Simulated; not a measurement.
Crystal: CaF2 (Fluorite).

```xyz
3
Lattice="0.0000 2.7310 2.7310 2.7310 0.0000 2.7310 2.7310 2.7310 0.0000" Properties=species:S:1:pos:R:3 pbc="T T T"
Ca    0.0000    0.0000    0.0000
F     4.0965    4.0965    4.0965
F     1.3655    1.3655    1.3655
```

- Program: an electronic-structure code
- Task: relaxation of cell and atoms
- Functional: revPBE
- Dispersion: D4
- Potentials or basis: built-in PAW
- Cutoff: 420 eV (not typed: the program's choice for these potentials)
- k mesh: 8 × 8 × 8
- Occupations: fermi-dirac, width 0.05 eV
- Spin: no spin polarisation

At the start: volume 13.58 Å³/atom.

Q: How do energy, volume and symmetry change on relaxing?

A: It ends after 6 steps and the volume is 14.08 Å³/atom (+3.7 %); space group Fm-3m (No. 225, to 0.05 Å).

The path:
```tsv
step	energy change (eV)	largest force (eV/Å)	volume (Å³)
1	0.0000	0.0000	40.74
2	-0.0082	0.0000	41.92
3	-0.0079	0.0000	42.10
4	-0.0131	0.0000	42.10
5	-0.0128	0.0000	42.24
6	-0.0135	0.0000	42.24
```

Final structure:
```
Ca F
1.0
     0.00000    2.76418    2.76418
     2.76418    0.00000    2.76418
     2.76418    2.76418    0.00000
Ca F
1 2
Direct
  0.00000 0.00000 0.00000
  0.75000 0.75000 0.75000
  0.25000 0.25000 0.25000
```

Caveat: the plane-wave basis is chosen anew once the cell has moved, so the energies of steps on either side of that aren't comparable; the pressure holds a Pulay correction of +0.5 GPa for the finite cutoff; the PAW data sets come from PBE, with cores solved anew for the run's functional, which leaves a small shift of forces and pressure.

Cost: the revPBE+D4 cell relaxation behind this (3 atoms in its input) took 5.2 s (wall time) on 2 threads of Arm Neoverse V1, with a peak memory of 0.3 GiB. The command was `dft run input.yaml --threads 2 --pin off --max-ram 5632MiB --backend cpu --events-out ev --progress --plain --runs-dir out`. The host was shared with other jobs. The program was a development build.
